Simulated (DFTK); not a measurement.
**BeTe under changes of volume**

One of the cells (21.254 Å³/atom); the others are scaled copies at fixed shape and fractional positions:

```xyz
2
Lattice="0.0000 2.7700 2.7700 2.7700 0.0000 2.7700 2.7700 2.7700 0.0000" Properties=species:S:1:pos:R:3 pbc="T T T"
Te    4.1550    4.1550    4.1550
Be    0.0000    0.0000    0.0000
```

| Property | Result |
| --- | --- |
| Program | DFTK 0.8.2 |
| Functional | PBE |
| Potentials or basis | dojo.nc.sr.pbe.v0_4_1.standard.upf (PBE) |
| Cutoff | 1197 eV |
| k mesh | 8 × 8 × 8 |
| Occupations | fermi-dirac, width 0.05 eV |
| Spin | no spin polarisation |

```tsv
volume (Å³/atom)	energy over the lowest point (meV/atom)	pressure (GPa)	gap on the mesh (eV)
19.979	?	?	?
20.404	51.73	7.7	1.76
20.829	33.48	6.0	1.81
21.254	19.56	4.5	1.87
21.679	9.57	3.1	1.92
22.104	3.16	1.8	1.96
22.529	0.00	0.6	2.01
```

Problem. What does the run at 19.979 Å³/atom give?

Solution. Energy over the lowest point 74.73 meV/atom; pressure 9.6 GPa; gap on the mesh 1.70 eV.

Worked out: A Birch-Murnaghan fit of order 3 (a polynomial in V^(-2/3)) to the other rows has its minimum at 22.77 Å³/atom, just outside them, with B0 = V·E''(V) = 57 GPa and B' = 4.0. It gives 74.75 meV/atom at 19.979 Å³/atom, against the run's 74.73, and -dE/dV = 9.6 GPa, against 9.6. A straight line through the other rows of the gap, of slope 2.52 eV per unit of ln V, extrapolates to 1.71 eV, against the run's 1.70.

Energies are extrapolated to zero smearing.

Caveats: the minimum lies near or beyond the end of the volumes run; spin-orbit coupling is left out, which moves the levels of the heavy elements.

A mesh can miss the band edges.

Timing: 7 timed runs behind this (PBE single point; inputs of 2 atoms) took 52 to 54 s of wall time each (median 53 s), on one thread of Intel Xeon 6975P-C (Granite Rapids). Launch command: `julia --threads=1 run.jl`. The hosts were shared with other jobs, which can slow a run.
